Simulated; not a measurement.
Space group I4/mmm (No. 139). a = 3.877 Å, b = 3.877 Å, c = 7.966 Å, α = 90.00°, β = 90.00°, γ = 90.00°
| atom | site | symmetry | x | y | z |
| --- | --- | --- | --- | --- | --- |
| Nb | 2a | 4/mmm | 0.0000 | 0.0000 | 0.0000 |
| Pd | 4d | -4m2 | 0.0000 | 0.5000 | 0.2500 |
| Pd | 2b | 4/mmm | 0.5000 | 0.5000 | 0.0000 |

Equation of state of this NbPd3 structure (not necessarily the ground state), with shape and atoms relaxed at each volume where symmetry leaves them free. It has no gap at any of these volumes. Theory: DFT PBEsol, scalar-relativistic, plane waves, PAW.

Plane waves to 420 eV, a k mesh through Γ of 16×16×16 on the computed 4-atom cell and Gaussian smearing (0.10 eV); no spin polarisation.

| V (Å³/atom) | E − E(largest V) (meV/atom) | P (GPa) |
| --- | --- | --- |
| 13.174 | 108.57 | 39.82 |
| 13.623 | 15.41 | 27.06 |
| 14.073 | -44.99 | 16.38 |
| 14.522 | -77.99 | 7.45 |
| 14.971 | -88.06 | -0.02 |
| 15.420 | -78.96 | -6.26 |
| 15.869 | -53.85 | -11.47 |
| 16.468 | 0.00 | -17.08 |

Task: Fit a third-order Birch–Murnaghan equation to E(V).

Result: V0 = 14.97 Å³/atom, B0 = 227 GPa, B0' = 4.9.

Wall-clock times with 4 atoms in the input, where recorded: PBEsol fixed-volume relaxation (7 runs), 1.7 to 2.2 min each on one thread of Arm Neoverse V1; PBEsol cell relaxation, 2.4 min on one thread of Arm Neoverse V2. Each time covers all that its run computed. The hosts were shared, and the program was a development build.
